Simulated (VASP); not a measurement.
A calculation with VASP 6.6.1 of Ga2Cu (native input, structure from a POSCAR):

The input INCAR:

```
SYSTEM = Ga2Cu
  PREC = Accurate
  ENCUT = 520
  EDIFF = 1E-6
  ISMEAR = 0
  SIGMA = 0.1
  LREAL = .FALSE.
  LASPH = .TRUE.
  NELM = 60
  ALGO = Fast
  ISIF = 2
  LWAVE = .FALSE.
  LCHARG = .FALSE.
  NBANDS = 28
```

File KPOINTS:

```
Automatic mesh
0
G
  9 9 5
  0 0 0
```

The input POSCAR:

```
Ga2Cu
1.0
    2.8300000000      0.0000000000      0.0000000000
    0.0000000000      2.8300000000      0.0000000000
    0.0000000000      0.0000000000      5.8390000000
Ga Cu
2 1
Cartesian
    1.4150000000      1.4150000000      4.1164950000
    1.4150000000      1.4150000000      1.7225050000
    0.0000000000      0.0000000000      0.0000000000
```

Potentials or basis: VASP PAW LDA potentials, release 64 (Ga_d, Cu_pv).

Launch:

```bash
$ cat potpaw_LDA.64/Ga_d/POTCAR potpaw_LDA.64/Cu_pv/POTCAR > POTCAR
$ mpirun -np 1 vasp_std > vasp.out
```

Problem. Write the same calculation in another form: ASE script, Cartesian positions.

Solution. As run:

run.py

```python
from ase.calculators.vasp import Vasp
from ase.dft.bandgap import bandgap
from ase.io import read

atoms = read('Ga2Cu.xyz')
calc = Vasp(
    directory='calc',
    xc='lda',
    pp='LDA',
    setups='materialsproject',
    prec='Accurate',
    encut=520,
    ediff=1e-07,
    ismear=0,
    sigma=0.1,
    lreal=False,
    lasph=True,
    nelm=80,
    algo='Fast',
    isif=2,
    lwave=False,
    lcharg=False,
    kpts=[9, 9, 5],
    gamma=True,
)
atoms.calc = calc

print('energy (eV):', atoms.get_potential_energy())
print('free energy (eV):', atoms.get_potential_energy(force_consistent=True))
print('forces (eV/A):')
print(atoms.get_forces())
print('stress (eV/A^3, Voigt):', atoms.get_stress())
print('Fermi level (eV):', calc.get_fermi_level())
gap, top, bottom = bandgap(calc)
print('band gap (eV):', gap, 'from (spin, k, band)', top, 'to', bottom)
```

The input Ga2Cu.xyz:

```xyz
3
Lattice="2.8300000000 0.0000000000 0.0000000000 0.0000000000 2.8300000000 0.0000000000 0.0000000000 0.0000000000 5.8390000000" Properties=species:S:1:pos:R:3 pbc="T T T"
Ga     1.4150000000      1.4150000000      4.1164950000
Ga     1.4150000000      1.4150000000      1.7225050000
Cu     0.0000000000      0.0000000000      0.0000000000
```

Potentials or basis: VASP PAW LDA potentials, release 64 (Ga_d, Cu_pv).

The run is started by

```bash
$ python run.py
```

Both were run:

|  | native input, structure from a POSCAR | ASE script, Cartesian positions |
| --- | --- | --- |
| Pressure | -7.4 GPa | -7.2 GPa |
| Largest force | 1.030 eV/Å | 1.030 eV/Å |
| Band gap on the k mesh | none (metal or under the smearing width) | none (metal or under the smearing width) |

Keys that steer only the numerical path or the files written may differ.

Caveat: forces of over 1 eV/Å show positions far from the minimum, so gaps and moduli don't describe the material at rest.

Of two timed runs behind this (LDA single point; inputs of 3 atoms), the shorter took 47 s of wall time and the longer 67 s, on one MPI rank of AMD EPYC 9R45 (Zen 5). The hosts were shared with other jobs, which can slow a run.
